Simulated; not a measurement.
How much do the gradients of Al2Si2H4O9 depend on the method?

Cell: a computed structure from the Materials Project (it need not be an observed phase), taken as it stands.

```cif
data_Al2Si2H4O9
_symmetry_space_group_name_H-M 'Cc'
_symmetry_Int_Tables_number 9
_cell_length_a 5.2152
_cell_length_b 9.0575
_cell_length_c 14.5899
_cell_angle_alpha 90.000
_cell_angle_beta 96.422
_cell_angle_gamma 90.000
loop_
_atom_site_label
_atom_site_type_symbol
_atom_site_symmetry_multiplicity
_atom_site_Wyckoff_symbol
_atom_site_fract_x
_atom_site_fract_y
_atom_site_fract_z
Al1 Al 4 a 0.5856 0.7545 0.2692
Al3 Al 4 a 0.5799 0.4190 0.2709
Si5 Si 4 a 0.4865 0.9010 0.4606
Si7 Si 4 a 0.5000 0.5727 0.4613
H9 H 4 a 0.5071 0.1831 0.3460
H11 H 4 a 0.7039 0.2589 0.1417
H13 H 4 a 0.6914 0.9476 0.1482
H15 H 4 a 0.2182 0.0830 0.1436
O17 O 4 a 0.5399 0.7378 0.5081
O19 O 4 a 0.2424 0.9719 0.5084
O21 O 4 a 0.7343 0.0059 0.4950
O23 O 4 a 0.4205 0.8907 0.3497
O25 O 4 a 0.4948 0.5822 0.3502
O27 O 4 a 0.4143 0.2767 0.3439
O29 O 4 a 0.2571 0.7808 0.2063
O31 O 4 a 0.7557 0.8940 0.2034
O33 O 4 a 0.1738 0.0855 0.2065
```

One atom of each set is listed; the run and its k-mesh use a cell of 34 atoms with edges of 5.23, 5.23, 14.59 Å.

First run. Computed with an electronic-structure code: DFT, PBE, plane waves and PAW, scalar-relativistic, 420 eV cutoff, Γ-centred 5×5×2 k-points, Fermi–Dirac smearing 0.02 eV.

```json
{"site": "Al1", "V_zz (10²¹ V/m²)": "-1.04", "η": "0.96"}
{"site": "Al3", "V_zz (10²¹ V/m²)": "-0.89", "η": "0.96"}
{"site": "Si5", "V_zz (10²¹ V/m²)": "-1.36", "η": "0.52"}
{"site": "Si7", "V_zz (10²¹ V/m²)": "-1.25", "η": "0.46"}
{"site": "H9", "V_zz (10²¹ V/m²)": "4.12", "η": "0.05"}
{"site": "H13", "V_zz (10²¹ V/m²)": "4.35", "η": "0.06"}
{"site": "O17", "V_zz (10²¹ V/m²)": "8.30", "η": "0.61"}
{"site": "O19", "V_zz (10²¹ V/m²)": "8.26", "η": "0.62"}
{"site": "O21", "V_zz (10²¹ V/m²)": "9.16", "η": "0.31"}
{"site": "O23", "V_zz (10²¹ V/m²)": "5.78", "η": "0.99"}
{"site": "O27", "V_zz (10²¹ V/m²)": "12.16", "η": "0.51"}
{"site": "O29", "V_zz (10²¹ V/m²)": "12.32", "η": "0.67"}
{"site": "O31", "V_zz (10²¹ V/m²)": "12.93", "η": "0.62"}
{"site": "O33", "V_zz (10²¹ V/m²)": "12.34", "η": "0.68"}
```

Second run. The same atoms and settings, except that the gradients are read without the response of the frozen cores to their surroundings (frozen_core: stored), which the first run includes.

Q: What does the second run give?

A: 

| site | V_zz | η | change of V_zz |
| --- | --- | --- | --- |
| Al1 | -1.03 | 1.00 | +0.01 |
| Al3 | 0.88 | 1.00 | – |
| Si5 | -1.31 | 0.51 | +0.05 |
| Si7 | -1.19 | 0.44 | +0.06 |
| H9 | 4.13 | 0.05 | +0.01 |
| H13 | 4.35 | 0.06 | 0.00 |
| O17 | 8.56 | 0.61 | +0.26 |
| O19 | 8.51 | 0.62 | +0.25 |
| O21 | 9.45 | 0.31 | +0.29 |
| O23 | 5.97 | 0.99 | +0.19 |
| O27 | 12.49 | 0.51 | +0.33 |
| O29 | 12.67 | 0.67 | +0.35 |
| O31 | 13.29 | 0.62 | +0.36 |
| O33 | 12.68 | 0.68 | +0.34 |

The largest change of V_zz along a kept axis is on O31, from 12.93 to 13.29. In per cent, |V_zz| changes by -1 on Al, -4 on Si, 0 on H, +3 on O (all sites that start above 0.5, bar those whose gradient vanishes or changes sign or whose main axis turns by over 40°). On Al3 the largest principal value lies along another axis in the second run, so the two V_zz can't be compared directly. The table leaves out 3 of the 17 sites, with |V_zz| up to 6.01; their tensors move by 0.19 at most along any direction. The statements above cover all sites.

Cost: of two timed runs behind this (inputs of 34 atoms), the shorter needed 2.1 min of wall time and the longer 2.5 min, on one thread of Arm Neoverse V1. Launch command: `dft run input.yaml --threads 1 --pin off --max-ram 2560MiB --backend cpu --events-out ev --progress --plain --runs-dir out`. The hosts were shared with other jobs. The program was a development build.
